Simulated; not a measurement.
A sound run on ZrTi (P4/mmm), total moment held at 0.2 μB (DFT, LDA, all-electron LAPW, scalar-relativistic):

```yaml
crystal:
  lattice:
    - [3.111935, 0.0, 0.0]
    - [0.0, 3.111935, 0.0]
    - [0.0, 0.0, 4.197765]
  atoms:
    - { symbol: Zr, position: [0.5, 0.5, 0.5], spin: 0.1 }
    - { symbol: Ti, position: [0.0, 0.0, 0.0], spin: 0.1 }
magnetization:
  spin_polarized: true
  initial_magnetization: 0.2
  spin_locking: { lock_magnetization: hard }
kpoints:
  mp_grid: { grid: [12, 12, 9] }
scf:
  occupations: { method: fermi_dirac, width: 0.1 }
  lower_state_search: "off"
hamiltonian:
  xc: lda
  pseudopotentials: { kind: all_electron, lapw: { basis_error: 0.001 } }
output:
  forces: true
  stress: true
  eigenvalues: false
```

It converged in 12 iterations. Site moments (μB): Zr1 0.05, Ti2 0.12. Cell moment 0.20 μB. Pressure -7.23 GPa.

The input is then changed, output keys apart:

```diff
-  occupations: { method: fermi_dirac, width: 0.1 }
+  occupations: { method: gaussian, width: 0.2 }
+  convergence: { dr2_threshold: 1.0e-11 }
```

Problem. What happens?

Solution. Self-consistency was reached. Free energy -121004.7317 eV against -121004.7541 eV (not comparable, since the functional, the files or the filling changed), cell moment 0.20 μB, pressure -7.34 GPa. These settings were drawn wide on purpose, so the numbers show their effect and aren't offered as converged values.
```
settings of this run that can trade accuracy for cost: output.eigenvalues: false. Do not mix this run's numbers with those of runs without the same settings; the input reference describes each key
LAPW: plane waves up to 7.142 Å⁻¹, error target 1.0e-3 eV per atom; small_component_spin mean_spin; Ti in spheres of 1.541 Å, 12 of its electrons in bands, Dirac shells []; Zr in spheres of 1.499 Å, 28 of its electrons in bands, Dirac shells [] (how accurate: hamiltonian.pseudopotentials.lapw.basis_error, Limitations)
Engine: dft
Pseudopotentials: kind: all_electron
Pseudopotential: Zr, LAPW, valence charge 28, lapw/all_electron/scalar/gaussian/Zr, Koelling and Harmon's equation, gaussian nucleus
Pseudopotential: Ti, LAPW, valence charge 12, lapw/all_electron/scalar/gaussian/Ti, Koelling and Harmon's equation, gaussian nucleus
Functional definition: SPW92
  exchange = slater_x
  correlation = pw_c
Crystal: 2 atoms, lattice volume = 40.652 Å³
Basis set: ecut = 194.3284872254056 eV, 245 PW (Γ), exchange–correlation at level 2
Bands: 25, of which v1, the nominal top of the filled ones, is band 20 counted from 1 (19 counted from 0)
Symmetry: 16 space group operations
Space group: P4/mmm (ITA 123), of the structure as read, at distance tolerance 3.4e-5 Å
Magnetic group: BNS 123.339 (UNI 999), of the structure as read, at distance tolerance 3.4e-5 Å
k-points: 140 of 1296
Non-local potential: Zr, projectors of the file, none
Non-local potential: Ti, projectors of the file, none
Initial density: superposition of atomic densities (chi_scale 0.1, normalization cell)
Starting moments: Σ|m| = 0.2 μB on 2 of 2 sites
Initial wavefunctions: plane waves of lowest kinetic energy (no species holds an atomic orbital)
Functional: x = slater, c = lda
iter 1 solved again at ethr=3.82e-4 eV; its pass at ethr=1.00e-1 eV (dr2=1.53e-1 eV) is discarded
[...]
Entropy (-TS):   -0.070318 eV (-35.159 meV/atom)
Fermi energy:    14.512844 (↑ 14.535401, ↓ 14.490288) eV
--- Per-component energies (eV) ---
  E_band       = -3543.550750
  E_kinetic    = 124398.489945
  E_xc         = -4100.399408
  E_electrostatic = -241302.751923  (all electrons and nuclei)
  E_smearing   = -0.070318  (= −TS)
  E_closure    = 0.000000  (closes the sum)
  E_atoms      = -120989.341777  (free atoms, spherical and without spin; not in F)
  Σ components = -121004.731705   (vs F -121004.731705, Δ=0.00e0)
  Basis errors (estimates in eV, not in F): energy 1.4e-4 per atom: plane waves 1.1e-4 (5.7e-5 summed), levels above the bands 3.1e-58, relativity 2.8e-9, radial functions 2.9e-5, core shells 9.5e-8; eigenvalues (radial functions only) 1.8e-6; not estimated: angular momenta, meshes, grids; target (lapw.basis_error) 1.0e-3; muffin-tin radii Ti 1.541 Å, Zr 1.499 Å
--- Forces (eV/Å), atoms counted from 1 ---
  atom   1  Zr    -0.00000000     0.00000000     0.00000000
  atom   2  Ti     0.00000000     0.00000000     0.00000000
  max |Σ_I F_I| component: 1.23e-32 eV/Å
--- Stress (GPa, compression-positive) ---
       -7.372800       0.000000       0.000000
        0.000000      -7.372800       0.000000
        0.000000       0.000000      -7.278999
  P = ⅓ Tr σ = -7.3415 GPa (-73.415 kbar)
settings of this run that can trade accuracy for cost: output.eigenvalues: false. Do not mix this run's numbers with those of runs without the same settings; the input reference describes each key
```

Cost: two timed runs behind this (inputs of 2 atoms) took 78 s of wall time each, on one thread of Intel Xeon Platinum 8259CL (Skylake/Cascade Lake). Launch command: `dft run input.yaml --threads 1 --pin off --max-ram 3072MiB --backend cpu --events-out ev --progress --plain --runs-dir out`. The hosts were shared, and the program was a development build.
